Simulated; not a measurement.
**Several inputs for K2CO3**

Cell: a structure deposited in the COD, its atoms then relaxed with PBE in this cell.

Space group C2/c (No. 15); a = 5.6750, b = 9.9200, c = 7.0180 Å, β = 96.80°.

| site | Wyckoff | site symmetry | x | y | z |
| --- | --- | --- | --- | --- | --- |
| K1 | 4e | 2 | 0.5000 | 0.8346 | 0.7500 |
| K3 | 4a | -1 | 0.0000 | 0.0000 | 0.0000 |
| C | 4e | 2 | 0.5000 | 0.8329 | 0.2500 |
| O7 | 4e | 2 | 0.5000 | 0.7019 | 0.2500 |
| O9 | 8f | 1 | 0.6830 | 0.8982 | 0.2027 |

One atom of each set is listed; the run and its k-mesh use a cell of 12 atoms with edges of 5.71, 5.71, 7.02 Å.

Reference run. Level of theory: DFT, PBE, plane waves and PAW, scalar-relativistic, 420 eV cutoff, Γ-centred 5×5×4 k-points, Fermi–Dirac smearing 0.02 eV.

It gives V_zz (10²¹ V/m²) O7 -11.88 (η 0.96), K1 3.57 (η 0.08), C 2.63 (η 0.00), among others. Each of these runs changes the input as listed (caps on SCF iterations aside):

A. hamiltonian.dispersion: not typed → d3bj; kpoints.mp_grid.grid: [5, 5, 4] → [2, 2, 1]; scf.occupations.method: fermi_dirac → cold; scf.occupations.width: 0.02 → 0.001
B. scf.occupations.width: 0.02 → not typed; scf.occupations.method: fermi_dirac → tetrahedron; scf.occupations.method: tetrahedron → fermi_dirac; scf.occupations.width: not typed → 0.005

Problem. Which of these changes matter for the gradients?

Solution. 

```csv
run,O7 V_zz (η),K1 V_zz (η),C V_zz (η),"largest change of a gradient tensor, all atoms",note
A,-11.93 (0.96),3.34 (0.09),2.60 (0.00),0.27,converged; mesh coarser than the reference's
B,-11.88 (0.96),3.57 (0.08),2.63 (0.00),0.00,converged
```

Run A moves them most, on K1 (V_zz from 3.57 to 3.34).

In run A the shift comes from kpoints.mp_grid.grid: the other keys steer the path to self-consistency or leave the density as it is (the gap is far wider than the smearing).

On the reference run: The database entry as given showed forces above 3 eV/Å or a pressure above 30 GPa, though relaxing it moves no atom far.

Cost: 3 timed runs behind this (inputs of 12 atoms) took 3.9 to 94 s of wall time each, on one thread of Arm Neoverse V2. Launch command: `dft run input.yaml --threads 1 --pin off --max-ram 3072MiB --backend cpu --events-out ev --progress --plain --runs-dir out`. The hosts were shared with other jobs. The program was a development build.
